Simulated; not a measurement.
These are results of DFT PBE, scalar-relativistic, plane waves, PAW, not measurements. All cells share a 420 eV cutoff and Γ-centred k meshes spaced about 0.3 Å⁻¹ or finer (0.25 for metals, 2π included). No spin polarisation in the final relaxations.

Temperature and zero-point effects are left out. All come from trial cells, and lower structures may exist.

Task: These unrelaxed guesses for LaAgSO are each relaxed within their symmetry. Order them by the energy at which they end, lowest first.
A.

Space group P4/nmm:1 (No. 129). a = 4.023 Å, b = 4.023 Å, c = 9.078 Å, α = 90.00°, β = 90.00°, γ = 90.00°
```tsv
atom	site	symmetry	x	y	z
La	2c	4mm	0.0000	0.5000	0.8715
Ag	2b	-4m2	0.0000	0.0000	0.5000
S	2c	4mm	0.5000	0.0000	0.6831
O	2a	-4m2	0.5000	0.5000	0.0000
```

B.

Space group R-3m:H (No. 166). a = 4.152 Å, b = 4.152 Å, c = 32.284 Å, α = 90.00°, β = 90.00°, γ = 120.00°
```csv
atom,site,symmetry,x,y,z
La,6c,3m,0.3333,0.6667,0.2856
Ag,6c,3m,0.0000,0.0000,0.1961
S,6c,3m,0.0000,0.0000,0.1137
O,6c,3m,0.6667,0.3333,0.0284
```

C.

Space group R3m:H (No. 160). a = 3.632 Å, b = 3.632 Å, c = 17.871 Å, α = 90.00°, β = 90.00°, γ = 120.00°
```tsv
atom	site	symmetry	x	y	z
La	3a	3m	0.6667	0.3333	0.0797
Ag	3a	3m	0.0000	0.0000	0.2529
S	3a	3m	0.0000	0.0000	0.0025
O	3a	3m	0.3333	0.6667	0.1649
```

Result: A (ends in P4/nmm, 0 meV/atom), B (ends in R-3m, 18 meV/atom), C (ends in R3m, 208 meV/atom).

The P4/nmm cell has imaginary phonons, to 13i cm⁻¹. Without a clear test, and held by symmetry: R-3m and R3m. The P4/nmm cell has the structure into which a cell as deposited in COD relaxes. Some structure types and database cells were kept out of the candidates from the start, so a known form may be missing.

Run times: 8 of the runs behind this (PBE cell relaxation; inputs of 4 to 8 atoms) took 27 s to 12 min of wall time each (median 2.8 min), on one thread of Arm Neoverse V1. Launch command: `dft run input.yaml --threads 1 --pin off --max-ram 2560MiB --backend cpu --events-out ev --progress --plain --runs-dir out`. The hosts were shared, and the program was a development build.
